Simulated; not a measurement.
## AgAu under changes of volume

One of the cells (17.522 Å³/atom); the others are scaled copies at fixed shape and fractional positions:

```
Au Ag
1.0
     2.93517    0.00000    0.00000
    -1.46758    2.54193    0.00000
     0.00000    0.00000    4.69691
Au Ag
1 1
Direct
  0.66667 0.33333 0.00000
  0.00000 0.00000 0.50000
```

The cell comes from a database or a generator and needn't be the stable form of this composition.

* Program: an electronic-structure code
* Functional: PBEsol
* Potentials or basis: all-electron LAPW, scalar-relativistic
* Cutoff: 242 eV (chosen from the basis error)
* Basis error allowed: 0.001 eV/atom
* k mesh: 10 × 10 × 6
* Occupations: fermi-dirac, width 0.05 eV
* Spin: no spin polarisation

```csv
volume (Å³/atom),energy over the lowest point (meV/atom),pressure (GPa)
16.470,4.04,3.5
16.821,0.00,0.3
17.171,2.47,-2.5
17.522,10.56,-4.9
17.872,23.57,-7.0
18.223,?,?
18.573,61.95,-10.4
```

**Question.** What does the run at 18.223 Å³/atom give?

**Answer.** Energy over the lowest point 40.89 meV/atom; pressure -8.8 GPa.

Worked out: A Birch-Murnaghan fit of order 3 (a polynomial in V^(-2/3)) to the other rows has its minimum at 16.86 Å³/atom with B0 = V·E''(V) = 140 GPa and B' = 5.5 at fixed shape and positions, which overstates the stiffness. It gives 40.92 meV/atom at 18.223 Å³/atom, against the run's 40.89, and -dE/dV = -8.8 GPa, against -8.8.

Energies are extrapolated to zero smearing.

Cost: 7 timed runs behind this (PBEsol single point; inputs of 2 atoms) needed 34 to 48 s of wall time each (median 43 s), on one thread of Intel Xeon at 2.7 GHz. Launch command: `dft run input.yaml --threads 1 --pin off --max-ram 3072MiB --backend cpu --events-out ev --progress --plain --runs-dir out`. The hosts were shared with other jobs. The program was a development build.
